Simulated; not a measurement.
# ThCu2P2 (P-3m1): other levels of theory at one geometry

Aim: keep the cell of ThCu2P2 (P-3m1) fixed and change the level of theory, to see how the gap and the pressure move.

Program: an electronic-structure code. Level of theory: DFT at several levels, plane waves, PAW. These are calculated values, not measurements.

3 further runs of the same task are left out: 2 that didn't finish, 1 set aside as unsound or not needed.

**1. The system as given**

It takes space group P-3m1 (No. 164, trigonal). The conventional cell has a = 4.023 Å, b = 4.023 Å, c = 6.490 Å, α = 90.00°, β = 90.00°, γ = 120.00°. Th (site symmetry -3m) has 6 P at 2.90 Å and 6 Cu at 3.30 Å as nearest neighbours. Cu (site symmetry 3m) is surrounded by 4 P at 2.40 to 2.41 Å. P (site symmetry 3m) has 4 Cu at 2.40 to 2.41 Å and 3 Th at 2.90 Å as nearest neighbours.

Coordinates:

```cif
data_structure
_symmetry_space_group_name_H-M 'P 1'
_symmetry_Int_Tables_number 1
_cell_length_a 4.0229
_cell_length_b 4.0229
_cell_length_c 6.4903
_cell_angle_alpha 90.000
_cell_angle_beta 90.000
_cell_angle_gamma 120.000
_cell_volume 90.96
loop_
_atom_site_label
_atom_site_type_symbol
_atom_site_fract_x
_atom_site_fract_y
_atom_site_fract_z
_atom_site_occupancy
Th1 Th 0.00000 0.00000 0.00000 1
Cu1 Cu 0.33333 0.66667 0.63859 1
Cu2 Cu 0.66667 0.33333 0.36141 1
P1 P 0.33333 0.66667 0.26774 1
P2 P 0.66667 0.33333 0.73226 1
```

An earlier run at PBE left this cell at 18.193 Å³/atom and 0.01 GPa (8×8×6 mesh), gap on the mesh 0.12 eV.

Levels to run: PBE+SOC; r²SCAN; PBEsol; LDA; HSE06. Hardware: 4 threads of Arm Neoverse V2, shared host.

**2. PBE+SOC**

The input, input.yaml:

```yaml
crystal:
  lattice:
    - [4.022896954, 0.0, 0.0]
    - [-2.011448477, 3.4839309589, 0.0]
    - [0.0, 0.0, 6.4902628349]
  atoms:
    - { symbol: Th, position: [0.0, 0.0, 0.0] }
    - { symbol: Cu, position: [0.3333333333, 0.6666666667, 0.6385894348] }
    - { symbol: Cu, position: [0.6666666667, 0.3333333333, 0.3614105652] }
    - { symbol: P, position: [0.3333333333, 0.6666666667, 0.2677436625] }
    - { symbol: P, position: [0.6666666667, 0.3333333333, 0.7322563375] }
basis:
  ecutwfc: 420
  ecutrho_ratio: 4
kpoints:
  mp_grid: { grid: [8, 8, 6] }
hamiltonian:
  xc: pbe
scf:
  occupations: { method: gaussian, width: 0.05 }
output:
  forces: true
  stress: true
  eigenvalues: true
  populations: true
  hubbard: { sites: [{ species: Th, l: f }] }
  dos: { projected: true, de: 0.02 }
  write_density: true
  write_potential: true
  elf: true
  volumetric_format: npy
magnetization:
  noncollinear: true
  spin_orbit: true
```

Started as:

```
$ dft run input.yaml --threads 4 --pin off --max-ram 6144MiB --backend cpu --events-out ev --progress --plain --runs-dir out
```

After this run come: r²SCAN; PBEsol; LDA; HSE06.

Before running it: what results should come out? Wanted: for each run, gap less HSE06's; pressure.

**Answer**, as computed:

| level | mesh | gap on the mesh (eV) | gap less HSE06's (eV) | pressure (GPa) | time |
| --- | --- | --- | --- | --- | --- |
| PBE | 8×8×6 | 0.12 | -0.31 | 0.0 | 21 s* |
| LDA | 8×8×6 | 0.08 | -0.34 | -7.2 | 2.9 s |
| PBEsol | 8×8×6 | 0.07 | -0.36 | -4.5 | 3 s |
| PBE+SOC | 8×8×6 | 0.09 | -0.34 | -0.1 | 35 s* |
| r²SCAN | 8×8×6 | 0.26 | -0.16 | -0.8 | 7.7 s |
| HSE06 | 6×6×4 | 0.42 | 0 | 0.0 | 56 s |

Times are on 4 threads of Arm Neoverse V2, shared host. * Includes bands or densities of states.

The pressure runs from -7.2 GPa (LDA) to 0.0 GPa (PBE); a negative pressure means that level wants a smaller cell, a positive one a larger cell. The gap is widest with HSE06 (0.42 eV) and narrowest with PBEsol (0.07 eV). Spin–orbit coupling alone moves the gap by -0.03 eV. Taking HSE06 as the top rung, r²SCAN comes nearest in gap (-0.16 eV) at 29 s of CPU time against 3 min; the meshes differ, and the hybrid has no spin–orbit coupling. Total energies of different levels have different zeros and can't be compared.
